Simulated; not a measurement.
Does NaMgF3 in Pm-3m form from MgF2 and NaF?

Plane-wave DFT with scalar-relativistic PAW potentials, cutoff 500 eV, Γ-centred meshes chosen by cell and gap, Gaussian smearing with energies taken to zero width. Every cell was relaxed (cell and atoms) in a run of its own, within the symmetry of its start. Functional: r2SCAN.

The ternary relaxed to Pm-3m, 5 atoms in the computed cell, a = 3.887 Å; sites (symmetry × multiplicity) Na m-3m × 1, Mg m-3m × 1, F 4/mm.m × 3.

Total energies hold large constants for each element; a whole number of eV per atom of each element is taken off below, which cancels in a balanced reaction.

```csv
compound,lowest structure computed,structures tried,V (Å³/atom),gap on mesh (eV),"E (eV per formula unit, common shift removed)"
NaMgF3,Pm-3m,1,11.75,7.07,-16.9000
MgF2,P4_2/mnm,3,10.85,8.07,-11.6235
NaF,Fm-3m,2,12.12,7.28,-5.3727
```

**Question.** Balance the reaction and work out its energy at 0 K.

**Answer.** The balance is MgF2 + NaF → NaMgF3. ΔE = 0.096 eV per formula unit, 19.3 meV/atom, and the volume changes by 3.5 %. This form of the ternary lies above these binaries, so at 0 K it is at best metastable, by at least this much: a few tens of meV per atom are within reach of entropy at synthesis temperatures (k_BT is 86 meV at 1000 K), though mixing entropy favours a disordered solid solution, not this ordered cell. Against the elements it is bound by 3.46 eV/atom, 180 times the size of this reaction energy: the binaries together are bound more strongly still, and stability is decided by the small difference. A lower form of a binary that wasn't tried would raise the value, and a lower form of the ternary would lower it.

Run times: 6 timed runs behind this took 4 to 41 s of wall time each (median 15 s), on 1 to 2 threads of Arm Neoverse V1 (where recorded). Some hosts were shared, so the times are rough. The program was a development build.
